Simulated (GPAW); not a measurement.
Crystal: SrFeO3.

```
CELL_PARAMETERS angstrom
3.82881 0.00000 0.00000
0.00000 3.82881 0.00000
0.00000 0.00000 3.82881
ATOMIC_POSITIONS crystal
Sr 0.00000 0.00000 0.00000
Fe 0.50000 0.50000 0.50000
O 0.50000 0.50000 0.00000
O 0.50000 0.00000 0.50000
O 0.00000 0.50000 0.50000
```

The cell is a database's computed one.

| Item | Value |
| --- | --- |
| Program | GPAW 26.7.0 |
| Task | relaxation of cell and atoms |
| Functional | PBEsol |
| Dispersion | D4 |
| Potentials or basis | PAW data sets generated in the run's folder for this functional |
| Cutoff | 800 eV |
| Basis | pw |
| k mesh | 5 × 5 × 5 |
| Occupations | fermi-dirac, width 0.05 eV |
| Spin | collinear spin, ferromagnetic start |
| Starting moments | [0.0, 3.0, 0.0, 0.0, 0.0] μB |

At the start: pressure -6.4 GPa; volume 11.23 Å³/atom.

Task: Where does the relaxation end?

Result: Over 4 steps the energy falls by 8.0 meV/atom and the volume is 10.82 Å³/atom (-3.7 %); space group Pm-3m (No. 221, to 0.05 Å); moment 3.09 μB per cell.

The path:
```tsv
step	energy change (eV)	largest force (eV/Å)	pressure (GPa)	volume (Å³)
1	0.0000	0.0000	-6.40	56.13
2	-0.0078	0.0000	-5.81	55.91
3	-0.0395	0.0000	0.47	53.94
4	-0.0398	0.0000	-0.03	54.08
```

Final structure:
```
Sr Fe O
1.0
     3.78159    0.00000    0.00000
     0.00000    3.78159    0.00000
     0.00000    0.00000    3.78159
Sr Fe O
1 1 3
Direct
  0.00000 0.00000 0.00000
  0.50000 0.50000 0.50000
  0.50000 0.50000 0.00000
  0.50000 0.00000 0.50000
  0.00000 0.50000 0.50000
```

Caveat: each step starts from the last one's moments, so a moment once lost doesn't come back; the real-space grid changes only in steps as the cell moves; a cell with one magnetic atom can't hold antiferromagnetic order, which such compounds often take; pairwise dispersion overbinds metals, which lowers pressure and volume.

Time and hardware: the PBEsol+D4 cell relaxation behind this (5 atoms in its input) took 69 s on one thread of AMD EPYC 9R45 (Zen 5). The host was shared with other jobs.
